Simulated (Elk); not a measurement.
## SnTe: band structure with LDA

**The experiment to reproduce.**

From a printed reference work, textbook, for a bulk crystal of SnTe at 300 K: band gap 0.18 eV (direct).

Crystal: SnTe.

```
CELL_PARAMETERS angstrom
0.00000 3.15085 3.15085
3.15085 0.00000 3.15085
3.15085 3.15085 0.00000
ATOMIC_POSITIONS crystal
Te 0.50000 0.50000 0.50000
Sn 0.00000 0.00000 0.00000
```

| Item | Value |
| --- | --- |
| Program | Elk 11.2.3 (patched build) |
| Task | band structure |
| Functional | LDA |
| Potentials or basis | APW+lo |
| rgkmax | 8 |
| k mesh | 7 × 7 × 7 |
| Occupations | fermi-dirac, width 0.05 eV |
| Spin | no spin polarisation |
| Band path | G-X-W-K-G-L-U-W-L-K |
| tasks | [0, 21] |
| Muffin-tin radii | Te 2.6, Sn 2.6 bohr |
| gmaxvr | 14 |
| lmaxapw | 9 |
| lmaxo | 8 |
| nrmtscf | 1.5 |
| nempty | 8 |
| epspot | 1e-06 |
| epsengy | 1e-05 |
| maxscl | 120 |
| tforce | yes |

```
Band gap along the path : 0.11 eV, direct
```

Levels at the corners of the path, in eV from the Fermi level:
| point | band 15 | band 16 | band 17 | band 18 | band 19 | band 20 | band 21 | band 22 |
| --- | --- | --- | --- | --- | --- | --- | --- | --- |
| Γ | -4.87 | -2.14 | -2.14 | -2.14 | 3.28 | 3.28 | 3.28 | 4.82 |
| X | -6.60 | -5.57 | -3.74 | -3.74 | 2.19 | 4.84 | 4.84 | 6.27 |
| W | -7.47 | -4.82 | -4.82 | -0.84 | 0.78 | 4.61 | 4.61 | 6.01 |
| K | -7.52 | -5.17 | -3.24 | -2.75 | 2.98 | 3.03 | 4.18 | 5.48 |
| Γ | -4.87 | -2.14 | -2.14 | -2.14 | 3.28 | 3.28 | 3.28 | 4.82 |
| L | -8.41 | -1.78 | -1.78 | -0.07 | 0.03 | 0.33 | 0.33 | 7.74 |
| U | -7.52 | -5.17 | -3.24 | -2.75 | 2.98 | 3.03 | 4.18 | 5.48 |
| W | -7.47 | -4.82 | -4.82 | -0.84 | 0.78 | 4.61 | 4.61 | 6.01 |
| L | -8.41 | -1.78 | -1.78 | -0.07 | 0.03 | 0.33 | 0.33 | 7.74 |
| K | -7.52 | -5.17 | -3.24 | -2.75 | 2.98 | 3.03 | 4.18 | 5.48 |

It took 13 s on 2 threads of Arm Neoverse V1, with other jobs on the host, peak memory 0.11 GiB.

A measured gap of SnTe is 0.18 eV (direct; 300 K; a printed reference work, textbook); the calculated 0.11 eV misses it by -0.07 eV. Spin-orbit coupling on Sn, Te is left out. The value is that of LDA, without temperature or zero-point motion. Semilocal functionals fall short of measured gaps as a rule.

Caveat: this odd mesh misses L, where the gap lies, so gap, dielectric constants and Born charges aren't listed; spin-orbit coupling is left out, which moves the levels of the heavy elements; some core charge leaks from the spheres.
